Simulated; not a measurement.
# LaTe2: independent-particle optics, part 2 of 2

Aim: the dielectric function of LaTe2 in the independent-particle picture, and how it depends on the functional. The runs, in order: optics with PBE on 4×4×2; optics with r2SCAN on 4×4×2.

Plane waves, PAW; no local fields, no excitons; no spin-orbit coupling unless a run is so named. Earlier steps stand in the parts before.

### Step 3. Optics, r2SCAN

Contents of input.yaml:

```yaml
crystal:
  lattice:
    - [4.5808582105, 0.0, 0.0]
    - [0.0, 4.5808582105, 0.0]
    - [0.0, 0.0, 9.2621116935]
  atoms:
    - { symbol: La, position: [0.5, 0.0, 0.2731285559] }
    - { symbol: La, position: [0.0, 0.5, 0.7268714441] }
    - { symbol: Te, position: [0.0, 0.0, 0.0] }
    - { symbol: Te, position: [0.5, 0.5, 0.0] }
    - { symbol: Te, position: [0.5, 0.0, 0.6333491202] }
    - { symbol: Te, position: [0.0, 0.5, 0.3666508798] }
kpoints:
  mp_grid: { grid: [4, 4, 2] }
hamiltonian:
  xc: r2scan
scf:
  occupations: { method: fermi_dirac, width: 0.02 }
output:
  optics:
    e_range: [0, 12]
    de: 0.05
    sigma: 0.1
    bands: { spectra_wanted_up_to: 12 }
  write_density: true
  write_potential: true
  elf: true
  volumetric_format: npy
```

On the command line:

```sh
dft run input.yaml --threads 4 --pin off --max-ram 5529MiB --backend cpu --events-out ev --progress --plain --runs-dir out
```

Output:

```text
Warning: RAYON_NUM_THREADS=4 ignored (pool sized by the plan → 4); use --threads N
Engine: dft, aarch64-unknown-linux-gnu
Pseudopotentials: kind: paw
Pseudopotential: La, paw, valence charge 11, recommended cutoff 500 eV (meta_gga), La.paw
Pseudopotential: Te, paw, valence charge 16, recommended cutoff 500 eV (meta_gga), Te.paw
Functional definition: r2SCAN
  parameter k0 = 0.174
  parameter k1 = 0.065
  parameter a1 = 4.9479
  exchange = r2scan_x(k0 = k0, k1 = k1, a1 = a1)
  correlation = r2scan_c
Crystal: 6 atoms, lattice volume = 194.359 Å³
Basis set: ecut = 500 eV, 4933 PW (Γ), exchange–correlation on 144×144×288 points (64 copies of the dense FFT grid, shifted against one another)
Bands: 52, of which v1, the nominal top of the filled ones, is band 43 counted from 1 (42 counted from 0)
Symmetry: 16 space group operations
Space group: P4/nmm (ITA 129), of the structure as read, at distance tolerance 5.8e-5 Å
k-points: 12 of 32
Non-local potential: La, projectors of the file, l = 0: 3, l = 1: 2, l = 2: 2, l = 3: 3
Non-local potential: Te, projectors of the file, l = 0: 2, l = 1: 2, l = 2: 2, l = 3: 2
PAW form: soft (Blöchl's): semilocal exchange-correlation on the pseudo side does not see the compensation charge
PAW frozen core: La, regenerated for the run's functional (the file was generated under x = pbe(κ = 0.804, μ = 0.2195149727645171), c = pbe(β = 0.06672455060314922))
PAW frozen core: Te, regenerated for the run's functional (the file was generated under x = pbe(κ = 0.804, μ = 0.2195149727645171), c = pbe(β = 0.06672455060314922))
PAW one-centre angular grid: La, 974 points (default); XC on 160 Gauss nodes
PAW one-centre angular grid: Te, 590 points (default); XC on 160 Gauss nodes
Initial density: superposition of atomic densities (neutral atoms: chi_scale 0, normalization atom), corrected by the library's trained network
Initial wavefunctions: pseudopotential atomic-orbital guess
Functional: x = r2scan, c = r2scan; τ floored in thin density (d = 2e-4 eV/Å³)
SCF iter   1: F=—  HF=-40518.273553 eV  |F-HF|=—  |Δ(HF+E_count)|=         —  Δρ=8.55e-3  dr2=3.26e-1  dr2_τ=8.88e-3  ethr=1.77e-3  ⟨swp⟩=10.4  Hψ=2661  notcnv=0  defer=2
preconditioner: auto → Resta (q_TF=auto, 2.382 Å⁻¹)  ε∞=5.1  [insulator: Δε(μ)=0.372 eV  Ē_g=7.191 eV  σ=0.020 eV  W_gap=1.00  n_scr=46 (ndim 8)  ℏωp=14.6 eV  f_vac=0.000  D(μ)=0.00/eV (n_scr^D=0)  ε∞_Penn≈5.1]
SCF iter   2: F=—  HF=-40518.324527 eV  |F-HF|=—  |Δ(HF+E_count)|=   5.10e-2  Δρ=3.88e-3  dr2=5.94e-2  dr2_τ=2.03e-3  ethr=3.79e-4  ⟨swp⟩=6.0  Hψ=1300  notcnv=0  defer=22
SCF iter   3: F=—  HF=-40518.321039 eV  |F-HF|=—  |Δ(HF+E_count)|=   3.49e-3  Δρ=1.23e-3  dr2=2.00e-3  dr2_τ=1.33e-4  ethr=6.90e-5  ⟨swp⟩=6.2  Hψ=1246  notcnv=0  defer=22
SCF iter   4: F=—  HF=-40518.322199 eV  |F-HF|=—  |Δ(HF+E_count)|=   1.16e-3  Δρ=3.79e-4  dr2=3.39e-4  dr2_τ=8.51e-6  ethr=2.33e-6  ⟨swp⟩=3.9  Hψ=1124  notcnv=0  defer=22
SCF iter   5: F=—  HF=-40518.322282 eV  |F-HF|=—  |Δ(HF+E_count)|=   8.23e-5  Δρ=1.08e-4  dr2=3.41e-5  dr2_τ=3.86e-7  ethr=3.94e-7  ⟨swp⟩=2.0  Hψ=1013  notcnv=0  defer=22
SCF iter   6: F=—  HF=-40518.322285 eV  |F-HF|=—  |Δ(HF+E_count)|=   3.38e-6  Δρ=2.49e-5  dr2=1.89e-6  dr2_τ=2.46e-8  ethr=3.97e-8  ⟨swp⟩=2.1  Hψ=885  notcnv=0  defer=22
SCF iter   7: F=—  HF=-40518.322338 eV  |F-HF|=—  |Δ(HF+E_count)|=   5.25e-5  Δρ=6.08e-6  dr2=9.06e-8  dr2_τ=2.01e-9  ethr=2.20e-9  ⟨swp⟩=2.0  Hψ=890  notcnv=0  defer=22
SCF iter   8: F=—  HF=-40518.322338 eV  |F-HF|=—  |Δ(HF+E_count)|=   5.88e-8  Δρ=1.57e-6  dr2=6.58e-9  dr2_τ=1.76e-10  ethr=1.05e-10  ⟨swp⟩=2.0  Hψ=930  notcnv=0  defer=22
SCF iter   9: F=—  HF=-40518.322338 eV  |F-HF|=—  |Δ(HF+E_count)|=   2.91e-9  Δρ=2.82e-7  dr2=1.43e-10  dr2_τ=6.24e-12  ethr=7.66e-12  ⟨swp⟩=2.0  Hψ=950  notcnv=0  defer=22
SCF iter  10: F=—  HF=-40518.322338 eV  |F-HF|=—  |Δ(HF+E_count)|=  6.55e-11  Δρ=9.71e-8  dr2=1.65e-11  dr2_τ=1.13e-12  ethr=1.00e-12  ⟨swp⟩=13.5  Hψ=2696  notcnv=0
SCF iter  11: F=-40518.322338 eV  HF=-40518.322338 eV  |F-HF|=1.46e-11  |Δ(HF+E_count)|=    0.00e0  Δρ=1.85e-8  dr2=8.00e-13  dr2_τ=1.96e-14  ethr=1.00e-12  ⟨swp⟩=3.0  Hψ=1346  notcnv=0
SCF 1 converged in 11 iterations: F = -40518.322338 eV  dr2 = 8.00e-13
NSCF: frozen V_eff on 12 k-points
Optics k sum: 0 of 12 k-points
[...]
WARN: output.optics: on 2 of the rows wanted, those up to 12.000 eV, the energy-loss function is not bounded in the bands left out, and is left empty along some axis. In full: what the bands over the 100 summed would add to eps1, eps2 and the energy-loss function is held between a lower and an upper bound (9 Lanczos steps). eps1, eps2 and their loss function (loss_summed_bands) are given on every row as the summed bands alone make them. Along an axis, on a row where the two bounds hold the loss function to about 1 % of the greater of itself and 0.5 % of |1/eps|, its cell (loss_completed) is given, with the completed eps1 and eps2 that it is formed of (a cell that is left empty reads nan in the table and null in the record). The two bounds hold it so along every axis on 238 of the 240 rows up to 12.000 eV; on the other 2, the lowest at 0.050 eV, those cells are left empty along some axis; the steps ended with no row wanted left that a further step could bound, as where the summed bands' own error is too great, or, of a sum inside the cells of its k-points, where these part, or are assumed to part, too far in what the bands left out add (a denser output.optics.nscf_kmesh narrows that). The run works to bound the rows up to 12.000 eV and no higher ones: a peak of the loss function over that energy may be left empty with no warning. To have the run work for it, set output.optics.bands.spectra_wanted_up_to to a higher energy. perfect_screening_sum, loss_f_sum_n_eff and, beside carriers, perfect_screening_limit are those of loss_summed_bands: over the bounded function the two sums would run over rows that are not all bounded, and lack what the bands left out lay past the top of the energy grid. Bounded is said of the bands left out alone, which are those that the basis at basis.ecutwfc holds: it says nothing of that cutoff, of the k-point mesh, of what the sum inside its cells errs by (eps2_relative_error), of the factors of all_electron_strengths, nor of how far the SCF is converged. The bands left out are taken at the k-points, and what their mean over the points' cells stands off that by is in neither bound: the run's estimate of it, which the test of a row counts in, is 0.10 % of |eps| at the most among the values given; where the mean stood off by over 0.5 % the points' spread read 0.1 to 3 times that
SCF converged after 11 iterations
Free energy (F): -40518.322338 eV
Harris-Foulkes:  -40518.322338 eV  (|F-HF|=1.46e-11)
Internal energy: -40518.322298 eV  (E = F + TS)
E sigma→0 (E₀):  -40518.322318 eV
Entropy (-TS):   -0.000040 eV (-0.007 meV/atom)
Fermi energy:    10.660682 eV
--- Per-component energies (eV) ---
  E_band       = -1088.625315
  E_kinetic    = 1103.052098
  E_local      = -5645.960530  (includes V_loc(G=0)·N_el)
  E_nonlocal   = -1050.283735
  E_hartree    = 3463.010826
  E_xc         = -726.364117
  E_vxc        = -767.819759  (∫ρ·V_xc dr)
  E_paw        = -29624.171073  (= ΣΔE_a)
  E_vpaw       = -1696.346190  (= ΣTr[D̂ρ^β])
  E_aug_tail   = -0.000160  (compensation charges beyond the density's cutoff)
  E_vtau       = 42.711305  (kinetic-family band-sum trace: ∫τ·v_τ [+ j·A + Jᵃ·Aᵃ] dr)
  E_ewald      = -8038.882054
  E_core_change = 1.276447  (= ΣΔE_core)
  E_smearing   = -0.000040  (= −TS)
  E_closure    = -0.000000  (closes the sum)
  Σ components = -40518.322338   (vs F -40518.322338, Δ=0.00e0)
--- Band table (eV; the first three rows and the last of 12) ---
  k-point 0: bands = ["-27.4922", "-27.4672", "-27.4347", "-27.4018", "-27.3610", "-27.3610", "-27.3458", "-27.3458", "-27.3312", "-27.2989", "-26.4513", "-26.4494", "-26.4381", "-26.4371", "-26.4167", "-26.4166", "-26.4166", "-26.4144", "-26.4144", "-26.4143", "-23.7389", "-23.7343", "-7.1780", "-7.0071", "-6.9792", "-6.9792", "-6.9632", "-6.9632", "-2.6749", "-0.6617", "-0.2711", "0.8541", "6.1456", "6.1456", "6.1522", "7.2949", "8.3296", "8.3402", "8.3402", "9.4459", "9.4459", "10.1862", "10.7849", "11.4243", "11.4243", "11.9535", "12.1520", "12.4019", "12.4123", "12.4366", "12.4366", "12.5106"]
  k-point 1: bands = ["-27.4922", "-27.4672", "-27.4348", "-27.4018", "-27.3610", "-27.3610", "-27.3458", "-27.3458", "-27.3312", "-27.2989", "-26.4513", "-26.4494", "-26.4381", "-26.4371", "-26.4167", "-26.4166", "-26.4166", "-26.4144", "-26.4144", "-26.4143", "-23.7381", "-23.7351", "-7.1060", "-7.0854", "-6.9738", "-6.9738", "-6.9686", "-6.9686", "-2.6043", "-0.8456", "-0.1823", "0.8542", "6.1344", "6.1476", "6.1476", "8.0055", "8.2913", "8.3008", "8.3008", "9.0071", "9.5120", "9.5120", "11.2143", "11.4843", "11.4843", "11.7085", "12.2940", "12.3524", "12.3524", "12.4128", "12.5190", "12.5403"]
  k-point 2: bands = ["-27.4791", "-27.4622", "-27.4392", "-27.4153", "-27.3590", "-27.3588", "-27.3482", "-27.3480", "-27.3264", "-27.3035", "-26.4512", "-26.4499", "-26.4377", "-26.4370", "-26.4166", "-26.4162", "-26.4159", "-26.4149", "-26.4147", "-26.4143", "-23.7349", "-23.7317", "-7.1304", "-7.0831", "-7.0731", "-7.0078", "-6.9637", "-6.9524", "-2.2930", "-0.4577", "-0.1247", "0.0729", "5.9953", "6.6068", "6.8800", "7.3661", "7.8666", "8.0462", "8.1246", "8.6417", "8.8087", "9.8770", "10.1298", "10.4025", "11.7556", "12.0702", "12.2020", "12.4413", "12.4512", "12.4603", "12.4994", "12.5441"]
  k-point 11: bands = ["-27.4523", "-27.4523", "-27.4498", "-27.4498", "-27.3630", "-27.3630", "-27.3445", "-27.3445", "-27.3099", "-27.3099", "-26.4524", "-26.4524", "-26.4364", "-26.4364", "-26.4170", "-26.4170", "-26.4146", "-26.4146", "-26.4143", "-26.4143", "-23.7217", "-23.7217", "-7.1116", "-7.1116", "-7.1041", "-7.1041", "-7.0091", "-7.0091", "-0.9480", "-0.9480", "-0.3272", "-0.3272", "4.7400", "4.7400", "7.0913", "7.0913", "7.5115", "7.5115", "8.5479", "8.5479", "8.8076", "8.8076", "12.3263", "12.3263", "12.3684", "12.3684", "12.3690", "12.3690", "12.4650", "12.4650", "12.5000", "12.5000"]
```

Run time: 1.8 min. Hardware: 4 threads of Arm Neoverse V2, shared host; peak memory 1.8 GiB.

From the head of optics.tsv:

```
# eps2_relative_error = 0.0042
# drude_weight_relative_error = 0.1105
# drude_damping_ev = 0e0
# drude_plasma_energy_squared_ev2(xx yy zz xy xz yz) = 32.249877 32.249877 0.023678 0.000000 0.000000 0.000000
# drude_plasma_energy_ev(xx yy zz) = 5.678898 5.678898 0.153875
# f_sum_n_eff(xx yy zz) = 51.539653 51.539653 51.135789 of n_electrons = 86.000000
# n_bands = 100
# n_bands_set_by = photon_energy
# valid_up_to_ev = 15.693687
```

The dielectric function from optics.tsv (yy equals xx), one row in 6 (narrow peaks fall between the rows):

```csv
E (eV),ε₂ xx,ε₂ zz,ε₁ xx,ε₁ zz
0.05,2.80,0.00,-12865.00,0.86
0.35,14.91,0.03,-265.03,10.25
0.65,1.88,0.18,-70.43,10.75
0.95,1.27,0.47,-27.43,11.01
1.25,1.42,0.52,-11.23,11.60
1.55,1.99,1.17,-3.07,12.74
1.85,3.18,2.76,1.47,13.32
2.15,3.88,3.45,3.37,13.29
2.45,4.50,4.99,5.90,14.28
2.75,6.58,7.20,7.16,14.34
3.05,8.65,10.17,6.73,14.09
3.35,9.21,14.08,5.90,12.46
3.65,9.24,13.24,4.99,6.37
3.95,11.03,12.27,4.19,6.57
4.25,11.52,13.52,2.63,3.85
4.55,10.99,12.89,2.05,3.23
4.85,11.73,11.55,-0.45,-0.67
5.15,10.56,9.39,-0.72,0.03
5.45,10.76,10.02,-3.82,0.42
5.75,6.67,9.88,-4.73,-1.30
6.05,5.92,9.60,-3.84,-2.72
6.35,4.44,7.03,-3.50,-4.13
6.65,3.70,4.49,-3.16,-3.75
6.95,2.79,3.43,-2.37,-2.40
7.25,2.42,3.73,-1.37,-1.43
7.55,2.55,3.37,-0.76,-1.55
7.85,3.70,2.96,-0.75,-1.20
8.15,3.10,2.77,-1.24,-0.33
8.45,3.03,3.95,-1.26,0.09
8.75,2.53,3.39,-1.36,-1.20
9.05,2.29,3.11,-0.72,-0.35
9.35,2.70,3.30,-0.61,-0.94
9.65,2.65,3.33,-1.03,-0.75
9.95,2.36,3.17,-1.06,-0.59
10.25,2.20,3.58,-1.26,-1.22
10.55,1.85,3.20,-1.26,-2.20
10.85,1.56,2.11,-1.03,-2.21
11.15,1.46,1.58,-0.85,-1.88
11.45,1.48,1.32,-0.74,-1.50
11.75,1.49,1.18,-0.77,-1.33
```

Tallest peaks of ε₂ (mean of the periodic axes): 20.6 at 0.25 eV, 12.4 at 4.20 eV, 12.6 at 4.70 eV.

### Step 4. Comparison

```tsv
level	mesh	tallest peak of ε₂	time
PBE	4×4×2	22.0 at 0.15 eV	64 s
r2SCAN	4×4×2	20.6 at 0.25 eV	1.8 min
```

### Step 5. Summary of results

What follows sums up all 2 parts.

| quantity | value |
| --- | --- |
| tallest peak of ε₂, PBE | 22.0 at 0.15 eV |
| tallest peak of ε₂, r2SCAN | 20.6 at 0.25 eV |

In words: The bands overlap (by 3.1 to 3.5 eV on the mesh), so no ε∞ is quoted there; free carriers add a Drude term, which without damping shows in ε₁ alone. For such bands the peaks and the Drude weight on a 4×4×2 mesh aren't converged.
